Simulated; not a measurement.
## EuGe2

Computed with an electronic-structure code (plane waves, PAW, 420 eV cutoff): PBE, scalar-relativistic, collinear spin, Γ-centred 10×10×8 mesh, 0.05 eV Gaussian smearing. The datasets are the program's generated set soft_2.

```yaml
crystal:
  lattice:
    - [4.41708, 0.00000, 0.00000]
    - [-2.20854, 3.82530, 0.00000]
    - [0.00000, 0.00000, 4.21458]
  atoms:
    - { symbol: Eu, position: [0.00000, 0.00000, 0.00000] }
    - { symbol: Ge, position: [0.66667, 0.33333, 0.49964] }
    - { symbol: Ge, position: [0.33333, 0.66667, 0.50036] }
```

The chain of runs began from a structure of the Materials Project database, expanded in volume; all values here are this work's own. Such entries can be computed or ordered models and not known phases.

Magnetic state: ferromagnetic, site spin moments Eu 6.73 μB.

The cell above was scaled in volume, and shape and atoms were relaxed at each volume within its symmetry. Energies are counted from the cell above.

| V (Å³/atom) | ΔE (meV/atom) | P (GPa) | largest moment (μB) |
| --- | --- | --- | --- |
| 22.43 | 10.9 | 2.9 | 6.71 |
| 22.79 | ? | ? | ? |
| 23.26 | 1.3 | 0.9 | 6.72 |
| 23.74 | 0.0 | 0.0 | 6.73 |
| 24.21 | 1.3 | -0.8 | 6.74 |
| 24.69 | 4.9 | -1.5 | 6.75 |
| 25.40 | 13.9 | -2.5 | 6.77 |
| 26.11 | 26.8 | -3.3 | 6.78 |

**Question.** Fill in the withheld row.

**Answer.** ΔE (meV/atom): 5.5, P (GPa): 2.0, largest moment (μB): 6.71.

**Question.** What do the points give for the equilibrium volume, the bulk modulus and its pressure derivative (third-order Birch–Murnaghan)?

**Answer.** V0 = 23.73 Å³/atom, B0 = 44 GPa, B0′ = 5.1.

B0·V0 = 43.7 GPa × 23.73 Å³ = 6.47 eV/atom sets the scale: near the minimum ΔE ≈ ½ B0 V0 x², with x = V/V0 − 1, and a pressure of 0.4 GPa squeezes the volume by about 1 %. At the ends of the curve: x = −5.5 % predicts 9.7 meV/atom and the run gives 10.9; x = +10.0 % predicts 32.6 meV/atom and the run gives 26.8. The lopsidedness is anharmonic: atoms resist being pushed together more than being pulled apart.

Without a U the 4f levels of Eu lie too near the Fermi level, so their share of the states there, and what hangs on it, is overstated. Spin–orbit coupling, which matters for such heavy elements, is left out. The run wasn't fully tested for a lower electronic state. Site moments are of spin, integrated over atomic spheres. The moments were started parallel, and the real magnetic order may be another. The run is a metal.

Timing: 8 of the runs behind this (inputs of 3 atoms) took 50 to 68 s of wall time each (median 58 s), on 2 threads of Arm Neoverse V1. Launch command: `dft run input.yaml --threads 2 --pin off --max-ram 2662MiB --backend cpu --events-out ev --progress --plain --runs-dir out`. The hosts were shared, and the program was a development build.
